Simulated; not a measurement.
Computed with DFT PBE, scalar-relativistic, plane waves, PAW. Settings: cutoff 420 eV, Γ-centred meshes spaced at most about 0.3 Å⁻¹, and about 0.25 Å⁻¹ or finer for metals (2π included), Gaussian smearing. No spin polarisation.

Temperature and zero-point effects are left out.

Compare these two cells of AlV2C, each relaxed at this level.

1. Space group P6_3/mmc (No. 194), hexagonal, a = 2.905 Å, c = 13.130 Å. Al is surrounded by 6 V at 2.74 Å and 6 Al at 2.90 Å; around V lie 3 C at 2.02 Å, 3 Al at 2.74 Å and 9 V at 2.80–2.90 Å; C has 6 V at 2.02 Å.

2. Space group P-3m1 (No. 164), trigonal, a = 2.886 Å, c = 6.770 Å. Al is surrounded by 6 V at 2.81 Å, 6 Al at 2.89 Å and 2 C at 3.38 Å; around V lie 3 C at 2.01 Å, 9 V at 2.80–2.89 Å and 3 Al at 2.81 Å; C has 6 V at 2.01 Å, 6 C at 2.89 Å and 2 Al at 3.38 Å.

Problem. Which is lower in energy, and by how much?

Solution. Cell 1 is lower, by 127 meV/atom. Cell 1 has the MAX phase (211) type, space group P6_3/mmc (No. 194), 12.0 Å³/atom and no gap on its mesh; cell 2 has space group P-3m1 (No. 164), 12.2 Å³/atom and no gap. Origin: cell 1, reached from a Materials Project cell; cell 2, invented.

Cells relaxed within their symmetry can be saddle points.
